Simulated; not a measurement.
Clamped-ion strain scan in HBr

Theory: DFT PBEsol, scalar-relativistic, plane waves, PAW. The runs took a 420 eV cutoff, a Γ-centred 14×14×14 mesh and Gaussian smearing (0.15 eV). No spin polarisation. Energies are free energies at this smearing, counted from the undisturbed cell; pressure is positive in compression.

The undisturbed cell (as given, not relaxed at this level; it stands at -8.5 GPa, and it needn't be the usual structure):

```
H Br
1.0
     0.00000    2.82000    3.03150
     2.77750    0.00000    3.03150
     2.77750    2.82000    0.00000
H Br
1 1
Direct
  0.00000 0.00000 0.00000
  0.50000 0.50000 0.50000
```

The cell is strained by ε times the Voigt pattern (0, 0, 0, 1, 0, 0) (xx, yy, zz, yz, xz, xy; engineering shear) with fractional coordinates fixed. The cell is metallic on the mesh throughout. No H has a neighbour within 2.8 Å, far over the length of a bond, so this isn't the molecular solid and its metallic bands say nothing of the real compound. At -8 GPa the given cell is far from its own equilibrium, so these figures belong to a strongly strained crystal.

```
      ε  ΔE (meV/atom) stress summed along the pattern (GPa, tension positive) pressure (GPa)
-0.1500           11.2                                                    -1.51            -8.4
-0.0750            2.9                                                    -0.78            -8.5
 0.0000            0.0                                                     0.00            -8.5
 0.0187            0.2                                                     0.20            -8.5
 0.0375            0.7                                                        ?               ?
 0.0562              ?                                                        ?            -8.5
 0.0937            4.4                                                     0.97            -8.5
 0.1125            6.4                                                     1.16            -8.4
 0.1312            8.6                                                     1.34            -8.4
```

By symmetry 0.1500 repeats -0.1500, -0.1125 repeats 0.1125, 0.0750 repeats -0.0750, -0.0375 repeats 0.0375 in energy, with the opposite slope along the path.

Q: Give the withheld values.

A: stress summed along the pattern (GPa, tension positive) at ε = 0.0375: 0.40; pressure (GPa) at ε = 0.0375: -8.5; ΔE (meV/atom) at ε = 0.0562: 1.6; stress summed along the pattern (GPa, tension positive) at ε = 0.0562: 0.59.

Time and hardware: 9 of the runs behind this (PBEsol single point; inputs of 2 atoms) took 7.5 to 20 s of wall time each (median 18 s), on one thread of Arm Neoverse V2. Launch command: `dft run input.yaml --threads 1 --pin off --max-ram 2560MiB --backend cpu --events-out ev --progress --plain --runs-dir out`. The hosts were shared, and the program was a development build.
